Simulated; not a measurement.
MgH2: the effect of target pressure

MgH2:

```xyz
3
Lattice="0.0000 2.3811 2.3811 2.3811 0.0000 2.3811 2.3811 2.3811 0.0000" Properties=species:S:1:pos:R:3 pbc="T T T"
Mg    0.0000    0.0000    0.0000
H     1.1905    1.1905    1.1905
H     3.5716    3.5716    3.5716
```

Measurements of this composition are mostly on another form, of space group No. 136.

Alike in all runs:

```yaml
Program: an electronic-structure code
Task: relaxation of cell and atoms
Functional: PBEsol
Potentials_or_basis: built-in PAW
Cutoff: "420 eV (not typed: the program's choice for these potentials)"
k_mesh: 10 × 10 × 10
Occupations: fermi-dirac, width 0.05 eV
Spin: no spin polarisation
```

Each run relaxes the cell or the atoms first.

Question: One run gave: relaxed volume 8.81 Å³/atom. Which target pressure did it use?
A. 0 GPa
B. 5 GPa
C. 2 GPa
D. 30 GPa
E. 20 GPa

Answer: A.

```tsv
target pressure	relaxed volume (Å³/atom)
0 GPa	8.81
2 GPa	8.54
5 GPa	8.19
10 GPa	7.72
20 GPa	7.04
30 GPa	6.54
```

Caveats: the plane-wave basis is chosen anew once the cell has moved, so the energies of steps on either side of that aren't comparable; the PAW data sets come from PBE, with cores solved anew for the run's functional, which leaves a small shift of forces and pressure; the volume moved by over 15 % (some runs).

Cost: 6 timed runs behind this (PBEsol cell relaxation; inputs of 3 atoms) needed 1.7 to 3.3 s of wall time each (median 2.5 s), on 2 threads of Arm Neoverse V2. Launch command: `dft run input.yaml --threads 2 --pin off --max-ram 5632MiB --backend cpu --events-out ev --progress --plain --runs-dir out`. The hosts were shared, and the program was a development build.
